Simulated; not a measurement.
# InP (P6_3mc): convergence with k mesh

Aim: find how far k mesh must go before the results for InP settle, at PBE. This setting moves, with any that are tied to it; all else stays.

Everything below comes from runs of the program. Logs are shortened: lines on timing, memory, paths and dates and some standing lists are left out, and cuts for length are marked.

**1. The structure**

Symmetry: P6_3mc, No. 186, hexagonal system. The conventional cell has a = 4.168 Å, b = 4.168 Å, c = 6.840 Å, α = 90.00°, β = 90.00°, γ = 120.00°. In (site symmetry 3m) has 4 P at 2.55 to 2.56 Å as nearest neighbours. P (site symmetry 3m) has 4 In at 2.55 to 2.56 Å as nearest neighbours.

Measurements of this composition are mostly on another form, of space group No. 216.

**2. With k mesh 2 × 2 × 2**

The input, input.yaml:

```yaml
crystal:
  lattice:
    - [4.1681106533, 0.0, 0.0]
    - [-2.0840553266, 3.6096897115, 0.0]
    - [0.0, 0.0, 6.83999007]
  atoms:
    - { symbol: In, position: [0.3333333333, 0.6666666667, 0.00019625] }
    - { symbol: In, position: [0.6666666667, 0.3333333333, 0.50019625] }
    - { symbol: P, position: [0.3333333333, 0.6666666667, 0.37480475] }
    - { symbol: P, position: [0.6666666667, 0.3333333333, 0.87480475] }
hamiltonian:
  xc: pbe
  pseudopotentials: { kind: nc_fr, accuracy: standard }
magnetization:
  noncollinear: true
  spin_orbit: true
kpoints:
  mp_grid: { grid: [2, 2, 2] }
scf:
  occupations: { method: fermi_dirac, width: 0.1 }
output:
  forces: true
  stress: true
  eigenvalues: true
```

Potentials or basis: PseudoDojo standard (PBE files).

Launch:

```sh
dft run input.yaml --threads 2 --pin off --max-ram 5632MiB --backend cpu --events-out ev --progress --plain --runs-dir out
```

Run time: 16 s. Hardware: 2 threads of Intel Xeon at 2.50GHz (Skylake/Cascade Lake), shared host; peak memory 0.8 GiB.

What came out:

```
Free energy            : -3990.8090 eV
Pressure               : 4.0 GPa
Largest force          : 0.299 eV/Å
Band gap on the k mesh : 0.56 eV, direct
```

**3. With k mesh 3 × 3 × 2**

input.yaml: that of step 2 with these lines changed.

```diff
@@ -17,3 +17,3 @@
 kpoints:
-  mp_grid: { grid: [2, 2, 2] }
+  mp_grid: { grid: [3, 3, 2] }
 scf:
```

Potentials or basis: PseudoDojo standard (PBE files).

Launch:

```sh
dft run input.yaml --threads 2 --pin off --max-ram 5632MiB --backend cpu --events-out ev --progress --plain --runs-dir out
```

Run time: 20 s. Hardware: 2 threads of Intel Xeon at 2.50GHz (Skylake/Cascade Lake), shared host; peak memory 0.93 GiB.

Results:

| Item | Value |
| --- | --- |
| Free energy | -3992.2027 eV |
| Pressure | 2.2 GPa |
| Largest force | 0.067 eV/Å |
| Band gap on the k mesh | 0.61 eV, direct |

**4. With k mesh 4 × 4 × 2**

input.yaml: that of step 3 with these lines changed.

```diff
@@ -17,3 +17,3 @@
 kpoints:
-  mp_grid: { grid: [3, 3, 2] }
+  mp_grid: { grid: [4, 4, 2] }
 scf:
```

Launch:

```sh
dft run input.yaml --threads 2 --pin off --max-ram 5632MiB --backend cpu --events-out ev --progress --plain --runs-dir out
```

It took 29 s on 2 threads of Intel Xeon at 2.50GHz (Skylake/Cascade Lake), shared host; peak memory 0.94 GiB.

What came out:

* Free energy: -3992.4893 eV
* Pressure: 1.9 GPa
* Largest force: 0.023 eV/Å
* Band gap on the k mesh: 0.62 eV, direct

**5. With k mesh 4 × 4 × 3**

input.yaml: that of step 4 with these lines changed.

```diff
@@ -17,3 +17,3 @@
 kpoints:
-  mp_grid: { grid: [4, 4, 2] }
+  mp_grid: { grid: [4, 4, 3] }
 scf:
```

Launch:

```sh
dft run input.yaml --threads 2 --pin off --max-ram 5632MiB --backend cpu --events-out ev --progress --plain --runs-dir out
```

Run time: 25 s. Hardware: 2 threads of Intel Xeon at 2.50GHz (Skylake/Cascade Lake), shared host; peak memory 0.95 GiB.

Results:

| Quantity | Value |
| --- | --- |
| Free energy | -3992.4781 eV |
| Pressure | 1.9 GPa |
| Largest force | 0.020 eV/Å |
| Band gap on the k mesh | 0.62 eV, direct |

**6. With k mesh 5 × 5 × 3**

input.yaml: that of step 5 with these lines changed.

```diff
@@ -17,3 +17,3 @@
 kpoints:
-  mp_grid: { grid: [4, 4, 3] }
+  mp_grid: { grid: [5, 5, 3] }
 scf:
```

Potentials or basis: PseudoDojo standard (PBE files).

Launch:

```sh
dft run input.yaml --threads 2 --pin off --max-ram 5632MiB --backend cpu --events-out ev --progress --plain --runs-dir out
```

Run time: 33 s. Hardware: 2 threads of Intel Xeon at 2.50GHz (Skylake/Cascade Lake), shared host; peak memory 0.97 GiB.

The run converged. Its results:

- Free energy: -3992.5533 eV
- Pressure: 1.8 GPa
- Largest force: 0.008 eV/Å
- Band gap on the k mesh: 0.62 eV, direct

**7. With k mesh 7 × 7 × 4**

input.yaml: that of step 6 with these lines changed.

```diff
@@ -17,3 +17,3 @@
 kpoints:
-  mp_grid: { grid: [5, 5, 3] }
+  mp_grid: { grid: [7, 7, 4] }
 scf:
```

Launch:

```sh
dft run input.yaml --threads 2 --pin off --max-ram 5632MiB --backend cpu --events-out ev --progress --plain --runs-dir out
```

It took 68 s on 2 threads of Intel Xeon at 2.50GHz (Skylake/Cascade Lake), shared host; peak memory 1.2 GiB.

Results (log left out):

* Free energy: -3992.5894 eV
* Pressure: 1.8 GPa
* Band gap on the k mesh: 0.63 eV, direct

**8. With k mesh 8 × 8 × 5**

input.yaml: that of step 7 with these lines changed.

```diff
@@ -17,3 +17,3 @@
 kpoints:
-  mp_grid: { grid: [7, 7, 4] }
+  mp_grid: { grid: [8, 8, 5] }
 scf:
```

Launch:

```sh
dft run input.yaml --threads 2 --pin off --max-ram 5632MiB --backend cpu --events-out ev --progress --plain --runs-dir out
```

Run time: 80 s. Hardware: 2 threads of Intel Xeon at 2.50GHz (Skylake/Cascade Lake), shared host; peak memory 1.2 GiB.

Results (log left out):

```yaml
Free_energy: -3992.5923 eV
Pressure: 1.8 GPa
Band_gap_on_the_k_mesh: 0.63 eV, direct
```

**9. With k mesh 10 × 10 × 6**

input.yaml: that of step 8 with these lines changed.

```diff
@@ -17,3 +17,3 @@
 kpoints:
-  mp_grid: { grid: [8, 8, 5] }
+  mp_grid: { grid: [10, 10, 6] }
 scf:
```

Potentials or basis: PseudoDojo standard (PBE files).

Launch:

```sh
dft run input.yaml --threads 2 --pin off --max-ram 5632MiB --backend cpu --events-out ev --progress --plain --runs-dir out
```

Wall time 2.4 min (2 threads of Intel Xeon at 2.50GHz (Skylake/Cascade Lake), shared host); peak memory 1.5 GiB.

The run converged. Its results:

```yaml
Free_energy: -3992.5940 eV
Pressure: 1.8 GPa
Band_gap_on_the_k_mesh: 0.63 eV, direct
```

**10. With k mesh 12 × 12 × 7**

input.yaml: that of step 9 with these lines changed.

```diff
@@ -17,3 +17,3 @@
 kpoints:
-  mp_grid: { grid: [10, 10, 6] }
+  mp_grid: { grid: [12, 12, 7] }
 scf:
```

Potentials or basis: PseudoDojo standard (PBE files).

Launch:

```sh
dft run input.yaml --threads 2 --pin off --max-ram 5632MiB --backend cpu --events-out ev --progress --plain --runs-dir out
```

Standard output:

```text
Warning: RAYON_NUM_THREADS=2 ignored (pool sized by the plan → 2); use --threads N
Engine: dft, x86_64-unknown-linux-gnu
Pseudopotentials: kind: nc_fr
Pseudopotential: In, nc_fr, valence charge 13, recommended cutoff 952.398519 eV (normal), In.nc_fr.paw (PseudoDojo's, or run here from an input of PseudoDojo's; its table is named by hamiltonian.pseudopotentials.accuracy)
Pseudopotential: P, nc_fr, valence charge 5, recommended cutoff 598.650497 eV (normal), P.nc_fr.paw (PseudoDojo's, or run here from an input of PseudoDojo's; its table is named by hamiltonian.pseudopotentials.accuracy)
Functional definition: PBE
  parameter kappa = 0.804
  parameter beta = 0.06672455060314922
  exchange = pbe_x(kappa = kappa, mu = beta*pi^2/3)
  correlation = pbe_c(beta = beta)
non-collinear run that drives no moment, with spin-orbit: no starting moment large enough to seed its density (crystal.atoms[].spin), no starting occupations that ask for one, no magnetisation constraint and no magnetic field, so the semilocal B_xc is pinned to zero
Crystal: 4 atoms, lattice volume = 102.912 Å³
Basis set: ecut = 952.398519 eV, 6827 PW (Γ), exchange–correlation on 90×90×144 points (8 copies of the dense FFT grid, shifted against one another)
Bands: 44, of which v1, the nominal top of the filled ones, is band 36 counted from 1 (35 counted from 0)
Symmetry: 12 space group operations + 12 with time reversal
Magnetic group: BNS 186.204 (UNI 1434), of the structure as read, at distance tolerance 4.7e-5 Å
k-points: 76 of 1008 (time reversal used)
Projection manifold: j_resolved (fully-relativistic pseudo-atomic orbitals)
Non-local potential: In, projectors of the file, l = 0: 2, l = 1: 4, l = 2: 4
Non-local potential: P, projectors of the file, l = 0: 2, l = 1: 4, l = 2: 4
Initial density: superposition of atomic densities (chi_scale 0.1, normalization cell, long waves kept (reshape's long-wave potential 0.00 eV rms))
Initial wavefunctions: pseudopotential atomic-orbital guess
Functional: x = pbe(κ = 0.804, μ = 0.2195149727645171), c = pbe(β = 0.06672455060314922)
SCF iter   1: F=—  HF=-3993.021256 eV  |F-HF|=—  |Δ(HF+E_count)|=         —  Δρ=3.25e-2  dr2=1.72e0  dr2_m=0.00e0 (ungated)  ethr=3.10e-3  |M|=0.00e0 ∫|m|=0.00e0 μB  |m|>n=0.0e0 m-floor=0.0e0 τ_xc=0.0e0  β_m=0.30  ⟨swp⟩=7.6  Hψ=16964  notcnv=0
preconditioner: auto → Resta (q_TF=auto, 2.290 Å⁻¹)  ε∞=3.9  [insulator: Δε(μ)=0.905 eV  Ē_g=12.997 eV  σ=0.100 eV  W_gap=0.96  n_scr=22 (ndim 8)  ℏωp=22.0 eV  f_vac=0.000  D(μ)=0.00/eV (n_scr^D=0)  ε∞_Penn≈3.9]
spin=Noncollinear: Resta preconditioning applied to the charge; magnetization (m_x, m_y, m_z) channels mix plain (no charge-response kernel on spin).
SCF iter   2: F=—  HF=-3992.753071 eV  |F-HF|=—  |Δ(HF+E_count)|=   2.68e-1  Δρ=2.30e-2  dr2=7.66e-1  dr2_m=0.00e0 (ungated)  ethr=3.10e-3  |M|=0.00e0 ∫|m|=0.00e0 μB  |m|>n=0.0e0 m-floor=0.0e0 τ_xc=0.0e0  β_m=0.60  ⟨swp⟩=1.4  Hψ=4028  notcnv=0  defer=2
SCF iter   3: F=—  HF=-3992.584229 eV  |F-HF|=—  |Δ(HF+E_count)|=   1.69e-1  Δρ=4.45e-3  dr2=2.27e-2  dr2_m=0.00e0 (ungated)  ethr=2.13e-3  |M|=0.00e0 ∫|m|=0.00e0 μB  |m|>n=0.0e0 m-floor=0.0e0 τ_xc=0.0e0  β_m=0.79  ⟨swp⟩=3.1  Hψ=5425  notcnv=0  defer=43
SCF iter   4: F=—  HF=-3992.592322 eV  |F-HF|=—  |Δ(HF+E_count)|=   8.09e-3  Δρ=8.77e-4  dr2=1.21e-3  dr2_m=0.00e0 (ungated)  ethr=6.30e-5  |M|=0.00e0 ∫|m|=0.00e0 μB  |m|>n=0.0e0 m-floor=0.0e0 τ_xc=0.0e0  β_m=0.90  ⟨swp⟩=2.5  Hψ=5098  notcnv=0  defer=31
SCF iter   5: F=—  HF=-3992.594194 eV  |F-HF|=—  |Δ(HF+E_count)|=   1.87e-3  Δρ=2.62e-4  dr2=8.41e-5  dr2_m=0.00e0 (ungated)  ethr=3.37e-6  |M|=0.00e0 ∫|m|=0.00e0 μB  |m|>n=0.0e0 m-floor=0.0e0 τ_xc=0.0e0  β_m=0.95  ⟨swp⟩=3.3  Hψ=6201  notcnv=0  defer=31
SCF iter   6: F=—  HF=-3992.594374 eV  |F-HF|=—  |Δ(HF+E_count)|=   1.80e-4  Δρ=5.58e-5  dr2=2.08e-6  dr2_m=0.00e0 (ungated)  ethr=2.34e-7  |M|=0.00e0 ∫|m|=0.00e0 μB  |m|>n=0.0e0 m-floor=0.0e0 τ_xc=0.0e0  β_m=0.97  ⟨swp⟩=2.9  Hψ=7114  notcnv=0  defer=31
SCF iter   7: F=—  HF=-3992.594381 eV  |F-HF|=—  |Δ(HF+E_count)|=   7.23e-6  Δρ=1.56e-5  dr2=1.81e-7  dr2_m=0.00e0 (ungated)  ethr=5.78e-9  |M|=0.00e0 ∫|m|=0.00e0 μB  |m|>n=0.0e0 m-floor=0.0e0 τ_xc=0.0e0  β_m=0.99  ⟨swp⟩=3.7  Hψ=8606  notcnv=0  defer=31
SCF iter   8: F=-3992.594382 eV  HF=-3992.594382 eV  |F-HF|=2.35e-8  |Δ(HF+E_count)|=   3.00e-7  Δρ=4.30e-6  dr2=1.64e-8  dr2_m=0.00e0 (ungated)  ethr=2.78e-10  |M|=0.00e0 ∫|m|=0.00e0 μB  |m|>n=0.0e0 m-floor=0.0e0 τ_xc=0.0e0  ⟨swp⟩=12.7  Hψ=20538  notcnv=0
SCF 1 converged in 8 iterations: F = -3992.594382 eV  dr2 = 1.64e-8
SCF converged after 8 iterations
Magnetization: |M| = 0.0000 μB,  M = (+0.0000, +0.0000, +0.0000) μB
Absolute magnetization: 0.0000 μB (∫|m|)
  site 0: m = (+0.0000, +0.0000, +0.0000) μB, |m| = 0.0000 μB  (R = 1.05 Å)
  site 1: m = (+0.0000, +0.0000, +0.0000) μB, |m| = 0.0000 μB  (R = 1.05 Å)
  site 2: m = (+0.0000, +0.0000, +0.0000) μB, |m| = 0.0000 μB  (R = 1.05 Å)
  site 3: m = (+0.0000, +0.0000, +0.0000) μB, |m| = 0.0000 μB  (R = 1.05 Å)
Free energy (F): -3992.594382 eV
Harris-Foulkes:  -3992.594382 eV  (|F-HF|=2.35e-8)
Internal energy: -3992.594083 eV  (E = F + TS)
E sigma→0 (E₀):  -3992.594232 eV
Entropy (-TS):   -0.000299 eV (-0.075 meV/atom)
Fermi energy:    7.382283 eV
--- Per-component energies (eV) ---
  E_band       = -107.898726
  E_kinetic    = 2415.192053
  E_local      = -3047.077561  (includes V_loc(G=0)·N_el)
  E_nonlocal   = -750.852812
  E_hartree    = 1013.308943
  E_xc         = -1202.073749
  E_vxc        = -751.775945  (∫ρ·V_xc dr)
  E_ewald      = -2421.090957
  E_smearing   = -0.000299  (= −TS)
  E_closure    = 0.000000  (closes the sum)
  Σ components = -3992.594382   (vs F -3992.594382, Δ=0.00e0)
--- Forces (eV/Å), atoms counted from 1 ---
  atom   1  In    -0.00000000    -0.00000000    -0.00045215
  atom   2  In     0.00000000     0.00000000    -0.00045215
  atom   3  P     -0.00000000    -0.00000000     0.00044837
  atom   4  P      0.00000000     0.00000000     0.00044837
  max |Σ_I F_I| component: 7.57e-6 eV/Å
--- Stress (GPa, compression-positive) ---
        1.790372      -0.000000      -0.000000
       -0.000000       1.790372       0.000000
        0.000000       0.000000       1.840945
  P = ⅓ Tr σ = 1.8072 GPa (18.072 kbar)
--- Band table (eV; the first three rows and the last of 76) ---
  k-point 0: bands = ["-7.7934", "-7.7934", "-7.7767", "-7.7767", "-7.7722", "-7.7722", "-7.7648", "-7.7648", "-6.9984", "-6.9984", "-6.9780", "-6.9780", "-6.9219", "-6.9219", "-6.9023", "-6.9023", "-6.8942", "-6.8942", "-6.8499", "-6.8499", "-4.5132", "-4.5132", "-2.8558", "-2.8558", "1.2439", "1.2439", "5.8470", "5.8470", "5.9576", "5.9576", "6.7792", "6.7792", "6.8983", "6.8983", "6.9370", "6.9370", "7.5631", "7.5631", "8.1057", "8.1057", "10.6217", "10.6217", "11.0092", "11.0092"]
  k-point 1: bands = ["-7.7920", "-7.7920", "-7.7762", "-7.7762", "-7.7729", "-7.7729", "-7.7655", "-7.7655", "-6.9981", "-6.9981", "-6.9795", "-6.9795", "-6.9207", "-6.9207", "-6.9033", "-6.9033", "-6.8920", "-6.8920", "-6.8521", "-6.8521", "-4.4568", "-4.4568", "-2.9891", "-2.9891", "1.4784", "1.4784", "5.8889", "5.8889", "5.9986", "5.9986", "6.0610", "6.0610", "6.8128", "6.8128", "6.8785", "6.8785", "8.1584", "8.1584", "8.1860", "8.1860", "10.6643", "10.6643", "11.0554", "11.0554"]
  k-point 2: bands = ["-7.7883", "-7.7883", "-7.7751", "-7.7751", "-7.7746", "-7.7746", "-7.7672", "-7.7672", "-6.9968", "-6.9968", "-6.9836", "-6.9836", "-6.9176", "-6.9176", "-6.9059", "-6.9059", "-6.8858", "-6.8858", "-6.8582", "-6.8582", "-4.2906", "-4.2906", "-3.3092", "-3.3092", "2.0982", "2.0982", "5.0116", "5.0116", "6.0102", "6.0102", "6.1165", "6.1165", "6.6433", "6.6433", "6.7216", "6.7216", "8.3122", "8.3122", "8.7443", "8.7443", "10.8296", "10.8296", "11.1806", "11.1806"]
  k-point 75: bands = ["-7.8402", "-7.8402", "-7.7992", "-7.7776", "-7.7506", "-7.7506", "-7.7246", "-7.7246", "-7.0686", "-7.0366", "-6.9781", "-6.9781", "-6.8988", "-6.8988", "-6.8826", "-6.8796", "-6.8796", "-6.8788", "-6.8515", "-6.8515", "-2.3533", "-2.3533", "-2.3526", "-2.3518", "1.3119", "1.3147", "1.3290", "1.3290", "3.5730", "3.5730", "3.9125", "3.9125", "5.3904", "5.4291", "5.4374", "5.4374", "9.4795", "9.5025", "9.5335", "9.5335", "11.1294", "11.1295", "12.0387", "12.0387"]
```

Run time: 3.2 min. Hardware: 2 threads of Intel Xeon at 2.50GHz (Skylake/Cascade Lake), shared host; peak memory 1.8 GiB.

Results:

```
Free energy            : -3992.5944 eV
Pressure               : 1.8 GPa
Band gap on the k mesh : 0.63 eV, direct
```

**11. The series at a glance**

```tsv
k mesh	energy less the tightest run, at zero smearing (meV/atom)	pressure (GPa)	largest force (eV/Å)	gap on the mesh (eV)	SCF cycles	CPU time (s)	peak memory (GiB)
2 × 2 × 2	448.27	3.98	0.299	0.562	8	17	0.8
3 × 3 × 2	98.64	2.22	0.067	0.606	8	33	0.93
4 × 4 × 2	26.65	1.86	0.023	0.619	8	44	0.94
4 × 4 × 3	29.33	1.93	0.020	0.617	8	42	0.95
5 × 5 × 3	10.43	1.83	0.008	0.622	8	52	0.97
7 × 7 × 4	1.30	1.80	0.002	0.625	8	120	1.2
8 × 8 × 5	0.55	1.80	0.000	0.626	8	150	1.2
10 × 10 × 6	0.10	1.81	0.000	0.626	8	270	1.5
12 × 12 × 7	0.00	1.81	0.000	0.626	8	360	1.8
```

Against the tightest run, the energy stays within 1 meV/atom from 8 × 8 × 5 on; the pressure stays within 0.1 GPa from 5 × 5 × 3 on; the largest force stays within 0.005 eV/Å from 7 × 7 × 4 on; the gap on the mesh stays within 0.01 eV from 4 × 4 × 2 on. Meshes of other sizes hit other points, so gaps and Fermi surfaces needn't settle smoothly. The tightest run that finished is the yardstick and may itself not be fully converged.

Caveats: odd divisions of the mesh miss points on the zone boundary, where band edges often lie, so the gap on the mesh can be too wide.
